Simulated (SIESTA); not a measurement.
Runs of SIESTA 5.4.2 on SiO2. It takes space group P3_221 (No. 154, trigonal). Conventional cell: a = 4.917 Å, b = 4.917 Å, c = 5.432 Å, α = 90.00°, β = 90.00°, γ = 120.00°. Si (site symmetry 2) is surrounded by 4 O at 1.61 to 1.62 Å. O (site symmetry 1) has 2 Si at 1.61 to 1.62 Å as nearest neighbours. The cell comes from a database or a generator and needn't be the stable form of this composition.

| level | potentials or basis | gap on the mesh (eV) | pressure (GPa) | largest force (eV/Å) |
| --- | --- | --- | --- | --- |
| LDA | PseudoDojo 0.4 standard (LDA files), DZP (energy shift 0.003 Ry) | 5.88 | -0.8 | 0.24 |
| PBEsol | PseudoDojo 0.4 standard (PBEsol files), DZP (energy shift 0.003 Ry) | (b) | 4.5 | 0.54 |
| WC | PseudoDojo 0.4 standard (PBEsol files), DZP (energy shift 0.003 Ry) | 5.98 | (a) | (c) |
| RPBE | PseudoDojo 0.4 standard (PBE files), DZP (energy shift 0.003 Ry) | 6.22 | 9.2 | 0.66 |
| BLYP | PseudoDojo 0.4 standard (PBE files), DZP (energy shift 0.003 Ry) | 6.12 | 10.5 | 0.71 |

Alike in all rows: task band structure; no spin polarisation; cell as given; k mesh 6 × 6 × 5; smearing fermi-dirac 0.05 eV; grid cutoff 800 Ry; energy shift 0.003 Ry.

Question: Estimate the missing entries.

Answer: (a) 4.7; (b) 5.93; (c) 0.53.

Caveats: the basis of atomic orbitals isn't converged, which shifts pressures, moduli and gaps; the potentials were made for another functional, which shifts forces and pressure (some runs).

Wall-clock times with 9 atoms in the input: WC band structure, 1.9 min; PBEsol band structure, 1.9 min; LDA band structure, 1.9 min; RPBE band structure, 2 min; BLYP band structure, 2 min. They ran on one thread of AMD EPYC 7R43 (Zen 3). Each time covers all that its run computed. The hosts were shared with other jobs, which can slow a run.
